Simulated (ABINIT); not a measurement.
# BaBrF (P4/nmm) in ABINIT: band structure with PBEsol

Aim: the band structure of BaBrF with PBEsol.

Program: ABINIT 10.8.3 (patched build). These are calculated values, not measurements. Logs are shortened: lines on timing, memory, paths and dates and some standing lists are left out, and cuts for length are marked. The log counts tension as positive stress, the text compression.

**1. Starting point**

Symmetry: P4/nmm, No. 129, tetragonal system. The conventional cell has a = 4.508 Å, b = 4.508 Å, c = 7.441 Å, α = 90.00°, β = 90.00°, γ = 90.00°. Ba (site symmetry 4mm) has 4 F at 2.67 Å as nearest neighbours. Br (site symmetry 4mm) has 5 Ba at 3.40 to 3.41 Å and 4 F at 3.45 Å and 4 Br at 3.89 Å as nearest neighbours. F (site symmetry -4m2) has 4 Ba at 2.67 Å as nearest neighbours.

**2. Band structure, PBEsol**

The input, run.abi:

```
# Datasets: ground state, then fixed potential
ndtset 2

# Pseudopotentials
pp_dirpath "./"
pseudos "Ba.upf, Br.upf, F.upf"

# Structure
acell 3*1.0 Angstrom
rprim
     4.5080000000     0.0000000000     0.0000000000
     0.0000000000     4.5080000000     0.0000000000
     0.0000000000     0.0000000000     7.4410000000
ntypat 3
znucl 56 35 9
natom 6
typat 1 1 2 2 3 3
xred
     0.0000000000     0.5000000000     0.8089000000
     0.5000000000     0.0000000000     0.1911000000
     0.0000000000     0.5000000000     0.3503000000
     0.5000000000     0.0000000000     0.6497000000
     0.5000000000     0.5000000000     0.0000000000
     0.0000000000     0.0000000000     0.0000000000

# Plane-wave basis
ecut 1142.878222 eV

# Exchange and correlation
ixc -116133

# Bands and occupations
occopt 3
tsmear 0.05 eV

# SCF cycle
nstep 100

# Output
iomode 3
prtwf 0
prteig 0
prtebands 0
enunit 1
prtden1 1

# Dataset 1
kptopt1 1
ngkpt1 6 6 4
nshiftk1 1
shiftk1 0.0 0.0 0.0
nband1 29
tolvrs1 1.0e-10

# Dataset 2: bands along G-X-M-G-Z-R-A-Z
iscf2 -2
getden2 1
nband2 35
nbdbuf2 4
tolwfr2 1.0e-11
kptopt2 -7
ndivsm2 6
prteig2 1
kptbounds2
     0.0000000000     0.0000000000     0.0000000000
     0.0000000000     0.5000000000     0.0000000000
     0.5000000000     0.5000000000     0.0000000000
     0.0000000000     0.0000000000     0.0000000000
     0.0000000000     0.0000000000     0.5000000000
     0.0000000000     0.5000000000     0.5000000000
     0.5000000000     0.5000000000     0.5000000000
     0.0000000000     0.0000000000     0.5000000000
```

Potentials or basis: PseudoDojo NC SR PBEsol v0.4.1 standard.

Command:

```console
> mpirun --bind-to none -np 4 abinit run.abi > log 2>&1
```

run.abo:

```text
.Version 10.8.3 of ABINIT
 DATASET    1 : space group P4/n m m (#129); Bravais tP (primitive tetrag.)
================================================================================
 Values of the parameters that define the memory need for DATASET  1.
     intxc =       0    ionmov =       0      iscf =       7    lmnmax =       6
     lnmax =       6     mgfft =      90  mpssoang =       3    mqgrid =    4103
     natom =       6  nloc_mem =       1    nspden =       1   nspinor =       1
    nsppol =       1      nsym =      16    n1xccc =    2501    ntypat =       3
    occopt =       3   xclevel =       2
       mpw =       13302          nfft =      225000          nkpt =          30
================================================================================
================================================================================

 DATASET    2 : space group P4/n m m (#129); Bravais tP (primitive tetrag.)
================================================================================
 Values of the parameters that define the memory need for DATASET  2.
     intxc =       0    ionmov =       0      iscf =      -2    lmnmax =       6
     lnmax =       6     mgfft =      90  mpssoang =       3    mqgrid =    4103
     natom =       6  nloc_mem =       1    nspden =       1   nspinor =       1
    nsppol =       1      nsym =      16    n1xccc =    2501    ntypat =       3
    occopt =       3   xclevel =       2
       mpw =       13318          nfft =      225000          nkpt =          75
================================================================================
================================================================================

--------------------------------------------------------------------------------
------------- Echo of variables that govern the present computation ------------
--------------------------------------------------------------------------------
 -outvars: echo values of preprocessed input variables --------
            acell      1.8897261259E+00  1.8897261259E+00  1.8897261259E+00 Bohr
              amu      1.37327000E+02  7.99040000E+01  1.89984032E+01
             ecut      4.20000000E+01 Hartree
           enunit           1
           getden1          0
           getden2          1
             iscf1          7
             iscf2         -2
                       outvar_i_n : Printing only first  50 k-points.
              ixc     -116133
           jdtset        1    2
                       outvar_i_n : Printing only first  50 k-points.
           kptopt1          1
           kptopt2         -7
         kptrlatt        6    0    0      0    6    0      0    0    4
          kptrlen1     5.11133123E+01
          kptrlen2     3.00000000E+01
            natom           6
            nband1         29
            nband2         35
           nbdbuf1          0
           nbdbuf2          4
           ndtset           2
           ndivsm1          0
           ndivsm2          6
            ngfft          50      50      90
             nkpt1         30
             nkpt2         75
            nstep         100
             nsym          16
           ntypat           3
           occopt           3
        prtebands           0
           prteig1          0
           prteig2          1
            prtwf           0
            rprim      4.5080000000E+00  0.0000000000E+00  0.0000000000E+00
                       0.0000000000E+00  4.5080000000E+00  0.0000000000E+00
                       0.0000000000E+00  0.0000000000E+00  7.4410000000E+00
           shiftk1     0.00000000E+00  0.00000000E+00  0.00000000E+00
           shiftk2     5.00000000E-01  5.00000000E-01  5.00000000E-01
          spgroup         129
           tolvrs1     1.00000000E-10
           tolvrs2     0.00000000E+00
           tolwfr1     0.00000000E+00
           tolwfr2     1.00000000E-11
           tsmear      1.83746611E-03 Hartree
            typat      1  1  2  2  3  3
                       outvars : Printing only first  50 k-points.
           xangst      0.0000000000E+00  2.2540000000E+00  6.0190249000E+00
                       2.2540000000E+00  0.0000000000E+00  1.4219751000E+00
                       0.0000000000E+00  2.2540000000E+00  2.6065823000E+00
                       2.2540000000E+00  0.0000000000E+00  4.8344177000E+00
                       2.2540000000E+00  2.2540000000E+00  0.0000000000E+00
                       0.0000000000E+00  0.0000000000E+00  0.0000000000E+00
            xcart      0.0000000000E+00  4.2594426878E+00  1.1374308606E+01
                       4.2594426878E+00  0.0000000000E+00  2.6871434969E+00
[... 1137 lines left out ...]
  3.7171E-01  3.8731E-01  3.9684E-01  3.9689E-01  4.0655E-01

--- !ResultsGS
iteration_state: {dtset: 2, }
comment   : Summary of ground state results
lattice_vectors:
- [  8.5188854,   0.0000000,   0.0000000, ]
- [  0.0000000,   8.5188854,   0.0000000, ]
- [  0.0000000,   0.0000000,  14.0614521, ]
lattice_lengths: [   8.51889,    8.51889,   14.06145, ]
lattice_angles: [ 90.000,  90.000,  90.000, ] # degrees, (23, 13, 12)
lattice_volume:   1.0204594E+03
convergence: {deltae:  0.000E+00, res2:  0.000E+00, residm:  9.997E-12, diffor:  0.000E+00, }
etotal    :  -1.37253504E+02
entropy   :   0.00000000E+00
fermie    :   1.98443396E-01
cartesian_stress_tensor: null
pressure_GPa: null
xred      :
- [  0.0000E+00,   5.0000E-01,   8.0890E-01, Ba]
- [  5.0000E-01,   0.0000E+00,   1.9110E-01, Ba]
- [  0.0000E+00,   5.0000E-01,   3.5030E-01, Br]
- [  5.0000E-01,   0.0000E+00,   6.4970E-01, Br]
- [  5.0000E-01,   5.0000E-01,   0.0000E+00,  F]
- [  0.0000E+00,   0.0000E+00,   0.0000E+00,  F]
cartesian_forces: null
force_length_stats: {min: null, max: null, mean: null, }
...

 Integrated electronic density in atomic spheres:
 ------------------------------------------------
 Atom  Sphere_radius  Integrated_density
    1        2.00000          5.24710708
    2        2.00000          5.24710708
    3        2.00000          4.24346925
    4        2.00000          4.24346925
    5        2.00000          7.01891183
    6        2.00000          7.01891183
================================================================================

 ----iterations are completed or convergence reached----

 Mean square residual over all n,k,spin=   53.180E-13; max=  99.970E-13
 reduced coordinates (array xred) for    6 atoms
       0.000000000000      0.500000000000      0.808900000000
       0.500000000000      0.000000000000      0.191100000000
       0.000000000000      0.500000000000      0.350300000000
       0.500000000000      0.000000000000      0.649700000000
       0.500000000000      0.500000000000      0.000000000000
       0.000000000000      0.000000000000      0.000000000000

 cartesian coordinates (angstrom) at end:
    1      0.00000000000000     2.25400000000000     6.01902490000000
    2      2.25400000000000     0.00000000000000     1.42197510000000
    3      0.00000000000000     2.25400000000000     2.60658230000000
    4      2.25400000000000     0.00000000000000     4.83441770000000
    5      2.25400000000000     2.25400000000000     0.00000000000000
    6      0.00000000000000     0.00000000000000     0.00000000000000
 length scales=  1.889726125908  1.889726125908  1.889726125908 bohr
              =  1.000000000000  1.000000000000  1.000000000000 angstroms
 Eigenvalues (   eV  ) for nkpt=  75  k points:
 kpt#   1, nband= 35, wtk=  1.00000, kpt=  0.0000  0.0000  0.0000 (reduced coord)
 -22.55423  -22.38927  -18.25280  -18.23868  -10.25071   -9.87801   -7.78225   -7.78225
  -7.50873   -7.50181   -7.50181   -7.37396   -0.45287   -0.32374   -0.26119   -0.26119
   0.23152    0.23152    1.31590    1.75615    1.75615    2.51922    2.56732    2.56732
   7.31285    7.76658    8.56634    8.95368    8.96410    9.68427    9.97454   10.47968
  10.70766   10.72145   11.11085
 kpt#   2, nband= 35, wtk=  1.00000, kpt=  0.0000  0.0500  0.0000 (reduced coord)
 -22.55226  -22.38925  -18.25437  -18.24057  -10.25000   -9.88346   -7.77943   -7.77487
  -7.51081   -7.50230   -7.49968   -7.37886   -0.44995   -0.32135   -0.25888   -0.25872
   0.22585    0.23473    1.32663    1.74553    1.75392    2.51706    2.53348    2.55444
   7.35659    7.82347    8.57012    8.98201    8.98587    9.64974    9.90944   10.25412
  10.79205   10.93435   11.06169
 kpt#   3, nband= 35, wtk=  1.00000, kpt=  0.0000  0.1000  0.0000 (reduced coord)
 -22.54646  -22.38925  -18.25895  -18.24605  -10.24778   -9.89911   -7.77112   -7.75449
  -7.51603   -7.50385   -7.49418   -7.39248   -0.44131   -0.31409   -0.25208   -0.25130
   0.20928    0.24332    1.35667    1.71593    1.74792    2.44032    2.51010    2.51705
   7.48554    7.98497    8.58038    9.04001    9.06504    9.56682    9.77395    9.94372
[... 419 lines left out ...]
   8.07282    8.21474    8.83500    9.08908    9.29461    9.73406   10.18961   10.48776
  10.71681   10.71895   11.04084
 kpt#  74, nband= 35, wtk=  1.00000, kpt=  0.0357  0.0357  0.5000 (reduced coord)
 -22.54937  -22.39224  -18.25425  -18.24061  -10.28836   -9.86147   -7.76693   -7.76404
  -7.51839   -7.51726   -7.48142   -7.34352   -0.51752   -0.32453   -0.24856   -0.24310
   0.18354    0.19321    1.47564    1.75824    1.84671    2.07720    2.48574    2.49939
   7.96256    8.11227    8.78542    9.11014    9.30256    9.71352   10.13342   10.52330
  10.77854   10.85725   10.94438
 kpt#  75, nband= 35, wtk=  1.00000, kpt=  0.0000  0.0000  0.5000 (reduced coord)
 -22.55135  -22.39231  -18.25262  -18.23868  -10.28844   -9.85667   -7.77056   -7.77056
  -7.51476   -7.51476   -7.48734   -7.33854   -0.52706   -0.32662   -0.24700   -0.24700
   0.18850    0.18850    1.48338    1.85788    1.85788    1.98111    2.50476    2.50476
   7.92529    8.07768    8.76633    9.11180    9.31792    9.70665   10.11483   10.53928
  10.79870   10.79986   11.06268

== END DATASET(S) ==============================================================
================================================================================

 -outvars: echo values of variables after computation  --------
            acell      1.8897261259E+00  1.8897261259E+00  1.8897261259E+00 Bohr
           etotal1    -1.3725350378E+02
            fcart1    -0.0000000000E+00 -0.0000000000E+00  6.4392619343E-04
                      -0.0000000000E+00 -0.0000000000E+00 -6.4392619343E-04
                      -0.0000000000E+00 -0.0000000000E+00  1.5381301982E-04
                      -0.0000000000E+00 -0.0000000000E+00 -1.5381301982E-04
                      -0.0000000000E+00 -0.0000000000E+00  9.3501593274E-32
                      -0.0000000000E+00 -0.0000000000E+00 -1.8700318655E-32
            rprim      4.5080000000E+00  0.0000000000E+00  0.0000000000E+00
                       0.0000000000E+00  4.5080000000E+00  0.0000000000E+00
                       0.0000000000E+00  0.0000000000E+00  7.4410000000E+00
           strten1     3.4584262309E-05  3.4584262309E-05  2.9756214597E-05
                       0.0000000000E+00  0.0000000000E+00  0.0000000000E+00
           xangst      0.0000000000E+00  2.2540000000E+00  6.0190249000E+00
                       2.2540000000E+00  0.0000000000E+00  1.4219751000E+00
                       0.0000000000E+00  2.2540000000E+00  2.6065823000E+00
                       2.2540000000E+00  0.0000000000E+00  4.8344177000E+00
                       2.2540000000E+00  2.2540000000E+00  0.0000000000E+00
                       0.0000000000E+00  0.0000000000E+00  0.0000000000E+00
             xred      0.0000000000E+00  5.0000000000E-01  8.0890000000E-01
                       5.0000000000E-01  0.0000000000E+00  1.9110000000E-01
                       0.0000000000E+00  5.0000000000E-01  3.5030000000E-01
                       5.0000000000E-01  0.0000000000E+00  6.4970000000E-01
                       5.0000000000E-01  5.0000000000E-01  0.0000000000E+00
                       0.0000000000E+00  0.0000000000E+00  0.0000000000E+00
 Calculation completed.
```

Wall time 5.6 min (4 MPI ranks of Intel Xeon 6975P-C (Granite Rapids), shared host); peak memory 0.92 GiB.

What came out:

```yaml
Free_energy: -3734.8581 eV
Pressure: -1.0 GPa
Largest_force: 0.033 eV/Å
Band_gap_on_the_k_mesh: 4.75 eV, direct
Band_gap_along_the_path: 4.75 eV, direct
Valence_electrons_inside_the_program's_atomic_spheres: Ba 5.25; Br 4.24; F 7.02
```

Forces on the atoms (eV/Å):
```
Ba   0.000  0.000  0.033
Ba   0.000  0.000 -0.033
Br   0.000  0.000  0.008
Br   0.000  0.000 -0.008
F    0.000  0.000  0.000
F    0.000  0.000  0.000
```

Stress tensor (GPa, compression positive):
```
-1.02  0.00  0.00
 0.00 -1.02  0.00
 0.00  0.00 -0.88
```

Levels at the corners of the path, in eV from the valence-band top:
| point | band 20 | band 21 | band 22 | band 23 | band 24 | band 25 | band 26 | band 27 | band 28 | band 29 |
| --- | --- | --- | --- | --- | --- | --- | --- | --- | --- | --- |
| Γ | -0.81 | -0.81 | -0.05 | 0.00 | 0.00 | 4.75 | 5.20 | 6.00 | 6.39 | 6.40 |
| X | -1.19 | -0.69 | -0.69 | -0.33 | -0.33 | 5.79 | 5.79 | 6.29 | 6.29 | 6.99 |
| M | -1.51 | -0.68 | -0.68 | -0.33 | -0.33 | 6.17 | 6.17 | 6.75 | 6.75 | 8.11 |
| Γ | -0.81 | -0.81 | -0.05 | 0.00 | 0.00 | 4.75 | 5.20 | 6.00 | 6.39 | 6.40 |
| Z | -0.71 | -0.71 | -0.59 | -0.06 | -0.06 | 5.36 | 5.51 | 6.20 | 6.54 | 6.75 |
| R | -1.32 | -0.65 | -0.65 | -0.30 | -0.30 | 6.03 | 6.03 | 7.06 | 7.06 | 7.29 |
| A | -1.53 | -0.62 | -0.62 | -0.32 | -0.32 | 6.84 | 6.84 | 7.05 | 7.05 | 8.03 |
| Z | -0.71 | -0.71 | -0.59 | -0.06 | -0.06 | 5.36 | 5.51 | 6.20 | 6.54 | 6.75 |

Caveat: this set's barium file shifts pressures by 1 GPa against other sets; this release of the barium file is off; spin-orbit coupling is left out, which moves the levels of the heavy elements. A hybrid or GW would open this gap; PBEsol tends to underestimate it.
